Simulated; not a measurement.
Input and command of a plane-wave DFT calculation:

```yaml
crystal:
  lattice:
    - [3.0910243995, 0.0, 0.0]
    - [0.0, 6.2338261872, 0.0]
    - [0.0, 0.0, 3.090748864]
  atoms:
    - { symbol: In, position: [0.0, 0.0, 0.1245711321] }
    - { symbol: Sb, position: [0.0, 0.5, 0.1254288679] }
basis:
  ecutwfc: 420
kpoints:
  mp_grid: { grid: [20, 10, 20] }
hamiltonian:
  xc: pbe
scf:
  occupations: { method: gaussian, width: 0.15 }
output:
  forces: true
  stress: true
  eigenvalues: true
```

```bash
dft run input.yaml --threads 2 --pin off --max-ram 5120MiB --backend cpu --events-out ev --progress --plain --runs-dir out
```

Processor: Intel(R) Xeon(R) Processor @ 2.70GHz, 2 threads, on a host shared with other jobs.

Q: How long does it run, and how much memory does it take?

A: About 57 s on 2 threads of Intel(R) Xeon(R) Processor @ 2.70GHz, with other jobs on the host, peak memory 1 GiB. It solves 18 bands at 726 k points (the mesh reduced by the symmetry that the task leaves, which can be less than the crystal's) with about 1181 plane waves, in 8 SCF iterations.
